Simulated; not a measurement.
# Settings and field gradients in K3NbHOF7

Cell: a structure deposited in the COD, its atoms then relaxed with PBE in this cell.

Space group C2/c (No. 15); a = 8.8400, b = 14.0500, c = 6.8300 Å, β = 93.43°.

| site | Wyckoff | site symmetry | x | y | z |
| --- | --- | --- | --- | --- | --- |
| K1 | 8f | 1 | 0.7733 | 0.8997 | 0.7794 |
| K5 | 4e | 2 | 0.5000 | 0.8445 | 0.2500 |
| Nb | 4e | 2 | 0.5000 | 0.3330 | 0.2500 |
| H | 4b | -1 | 0.5000 | 0.0000 | 0.0000 |
| O | 4e | 2 | 0.5000 | 0.4579 | 0.2500 |
| F13 | 8f | 1 | 0.6233 | 0.9797 | 0.4794 |
| F17 | 4e | 2 | 0.5000 | 0.1837 | 0.2500 |
| F19 | 8f | 1 | 0.4591 | 0.3173 | 0.5302 |
| F23 | 8f | 1 | 0.7830 | 0.8163 | 0.1755 |

One atom of each set is listed; the run and its k-mesh use a cell of 26 atoms with edges of 8.30, 8.30, 6.83 Å.

Reference run. All values are calculated (DFT, PBE, plane waves and PAW, scalar-relativistic, 420 eV cutoff, Γ-centred 3×3×3 k-points, Fermi–Dirac smearing 0.02 eV), not measured.

It gives V_zz (10²¹ V/m²) Nb -15.65 (η 0.14), F13 10.43 (η 0.10), O -5.31 (η 0.05), among others. Each of these runs changes the input as listed (caps on SCF iterations aside):

A. basis.ecutwfc: not typed → 400 eV; basis.xc_grid: not typed → 4
B. scf.algorithm: not typed → direct_min; kpoints.mp_grid.grid: [3, 3, 3] → [2, 2, 2]

(1) How does each run end, and how far do the gradients move?

## Answers

(1) 

```csv
run,Nb V_zz (η),F13 V_zz (η),O V_zz (η),"largest change of a gradient tensor, all atoms",note
A,-15.66 (0.14),10.40 (0.10),-5.30 (0.05),0.03,converged; cutoff below the recommended one
B,-15.65 (0.14),10.43 (0.10),-5.31 (0.05),0.01,converged; mesh coarser than the reference's
```

Run A moves them most, on F13 (V_zz from 10.43 to 10.40); against its own size the tensor moves most on H among sites above 0.3 (by 0.02, V_zz from 0.85 to 0.87).

Run A changes basis.ecutwfc, basis.xc_grid together, so the table can't tell their shares apart.

On the reference run: Without spin–orbit coupling (the program notes it for Nb) the gradients can shift by some per cent, and by up to a factor of two, as the program warns.

Time and hardware: 3 timed runs behind this (inputs of 26 atoms) needed 20 s to 1.7 min of wall time each, on 4 threads of Intel Xeon at 2.7 GHz. Launch command: `dft run input.yaml --threads 4 --pin off --max-ram 8192MiB --backend cpu --events-out ev --progress --plain --runs-dir out`. The hosts were shared, and the program was a development build.
